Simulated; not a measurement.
What a change of settings does to a run on TePb

The cell is the one relaxed in the Materials Project (mp-20943), not relaxed further here; entries there can be hypothetical.

First run: DFT, PBE, all-electron PAW with datasets made for the crystal, scalar-relativistic.

Command: `dft run input.yaml --threads 1 --pin off --max-ram 2048MiB --backend cpu --events-out ev --progress --plain --runs-dir out` The run took 16 s on 1 thread of Arm Neoverse V2 (shared host), peak memory 0.52 GiB.

```yaml
crystal:
  lattice:
    - [4.002287, 0.0, 0.0]
    - [0.0, 4.002287, 0.0]
    - [0.0, 0.0, 4.002287]
  atoms:
    - { symbol: Te, position: [0.5, 0.5, 0.5] }
    - { symbol: Pb, position: [0.0, 0.0, 0.0] }
kpoints:
  mp_grid: { grid: [10, 10, 10] }
  band_path:
    path:
      - [0.0, 0.0, 0.0]
      - [0.0, 0.5, 0.0]
      - [0.5, 0.5, 0.0]
      - [0.0, 0.0, 0.0]
      - [0.5, 0.5, 0.5]
      - [0.0, 0.5, 0.0]
      - [0.5, 0.5, 0.5]
      - [0.5, 0.5, 0.0]
    npoints: 8
scf:
  occupations: { method: fermi_dirac, width: 0.08 }
hamiltonian:
  xc: pbe
  pseudopotentials: { kind: all_electron, datasets: crystal }
output:
  forces: true
  stress: true
  eigenvalues: true
  efg: { contact_densities: true }
```

Result: converged; pressure -0.23 GPa; no gap on the k mesh; 8 SCF iterations.

Spin–orbit coupling is left out, though it moves levels of the heavy atoms by tenths of an eV or more.

The input is then changed:

```diff
@@ -7,4 +7,5 @@
     - { symbol: Te, position: [0.5, 0.5, 0.5] }
     - { symbol: Pb, position: [0.0, 0.0, 0.0] }
+  symmetry: { detect: false }
 kpoints:
   mp_grid: { grid: [10, 10, 10] }
@@ -30,3 +31,4 @@
   eigenvalues: true
   efg: { contact_densities: true }
+accuracy: low
```

Question: Predict the outcome of the changed run.

Answer: It was refused before any iteration. The program says:
```
Error: hamiltonian.pseudopotentials.datasets: crystal, beside a feature not held to (accuracy, as the run sets its own cutoffs) — the datasets of this kind: all_electron run are made for its crystal, and no such run has been held to what stands beside, or a reason given rules it out; change each as told or leave it out, or set another kind (and leave the keys of all_electron out)
```
